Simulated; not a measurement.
**BeH₂O₂: 17O NMR of the central transition**

Cell: a structure deposited in the COD, its atoms then relaxed with PBE in this cell.

```xyz
20
Lattice="4.5328 0.0000 0.0000 0.0000 4.6252 0.0000 0.0000 0.0000 7.0379" Properties=species:S:1:pos:R:3 pbc="T T T"
Be    0.1933    3.2016    4.4058
Be    2.0731    1.4236    0.8868
Be    2.4597    3.7362    2.6321
Be    4.3395    0.8890    6.1511
H     1.2521    0.4166    4.0767
H     1.0143    4.2086    0.5578
H     3.5185    1.8960    2.9612
H     3.2807    2.7292    6.4801
H     1.6001    1.8995    5.5250
H     0.6663    2.7257    2.0061
H     3.8665    0.4131    1.5129
H     2.9327    4.2121    5.0318
O     0.7772    0.5282    0.3977
O     1.4892    4.0970    3.9167
O     3.0436    1.7844    6.6402
O     3.7556    2.8408    3.1212
O     0.7074    1.8209    5.1080
O     1.5590    2.8043    1.5890
O     2.9738    0.4917    1.9299
O     3.8254    4.1335    5.4489
```

Sites (sets of like atoms) are named by element and the number of their first atom in this list.

Computed with an electronic-structure code: DFT, PBE, plane waves and PAW, scalar-relativistic, 420 eV cutoff, Γ-centred 5×5×3 k-points, Fermi–Dirac smearing 0.02 eV.

17O has I = 5/2 and Q = -25.58 mb (Pyykkö 2018); at 23.5 T its Larmor frequency is ν₀ = 135.7 MHz. Only the quadrupole interaction is simulated: positions count from each site's isotropic chemical shift, and J coupling is left out, as are shift anisotropy and dipolar coupling, which fast spinning averages.

**Question.** What does the 17O spectrum (fast magic-angle spinning) show for each site?

**Answer.** 

```
site                                             first shell  C_Q (MHz)     η  P_Q (MHz)  δ_QIS (ppm)  breadth (kHz)
 O13       1 H at 0.99 Å, 2 Be at 1.65 Å; also 1 H at 1.83 Å      -6.15  0.54       6.44        -13.5           4.25
 O17  1 H at 0.99 Å, 2 Be at 1.63–1.66 Å; also 1 H at 1.83 Å      -6.09  0.50       6.34        -13.1           4.13
```

δ_QIS = −(ν_Q²/30ν₀²)[I(I+1) − 3/4](1 + η²/3) × 10⁶ ppm with ν_Q = 3|C_Q|/[2I(2I−1)]; it falls as 1/B₀² in ppm, and the breadth as 1/B₀ in kHz.

At O13 and O17 V_zz points along its shortest bond, to H (within 4°) in each case.

Run time: the run behind this (20 atoms in its input) needed 45 s of wall time on one thread of Intel Xeon Platinum 8488C (Sapphire Rapids). Launch command: `dft run input.yaml --threads 1 --pin off --max-ram 2560MiB --backend cpu --events-out ev --progress --plain --runs-dir out`. The host was shared with other jobs. The program was a development build.
